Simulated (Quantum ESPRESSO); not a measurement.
BiO:

```
Bi O
1.0
     1.99990    1.15464    3.12233
    -1.99990    1.15464    3.12233
     0.00000   -2.30928    3.12233
Bi O
1 1
Direct
  0.00727 0.00727 0.00727
  0.26773 0.26773 0.26773
```

The cell comes from a database or a generator and needn't be the stable form of this composition.

- Program: Quantum ESPRESSO 7.5
- Task: single point
- Functional: PBE
- Potentials or basis: SSSP 1.3 efficiency PBE
- Cutoff: 748 eV
- Density cutoff: 5987 eV
- k mesh: 8 × 8 × 8
- Occupations: fermi-dirac, width 0.05 eV
- Spin: no spin polarisation

On this cell: pressure 0.2 GPa; largest force 0.015 eV/Å; band gap on the k mesh none (metal or under the smearing width).

The same run follows on a disturbed copy (atoms moved at random, drawn with an rms of 0.05 Å):

```
Bi O
1.0
     1.99990    1.15464    3.12233
    -1.99990    1.15464    3.12233
     0.00000   -2.30928    3.12233
Bi O
1 1
Direct
  0.01275 0.01341 0.99617
  0.26991 0.27340 0.26041
```

Task: What changes?

Result: The energy (extrapolated to zero smearing) moves by +0.1 meV/atom; pressure 0.2 GPa; largest force 0.022 eV/Å; band gap on the k mesh none (metal or under the smearing width).

Forces on the atoms (eV/Å):
```
Bi  -0.006 -0.015  0.015
O    0.006  0.015 -0.015
```

Stress tensor (GPa, compression positive):
```
 0.12 -0.04 -0.05
-0.04  0.31 -0.11
-0.05 -0.11  0.19
```

Caveats: spin-orbit coupling is left out, which moves the levels of the heavy elements; an odd number of electrons without spin polarisation forces a metal; a magnetic or distorted state may lie lower.

Of two timed runs behind this (PBE single point; inputs of 2 atoms), the shorter took 33 s of wall time and the longer 2.6 min, on one thread of Arm Neoverse V2 or Intel Xeon Platinum 8488C (Sapphire Rapids). Launch command of the longer: `OMP_NUM_THREADS=1 pw.x -in pw.in > pw.out`. The hosts were shared with other jobs.
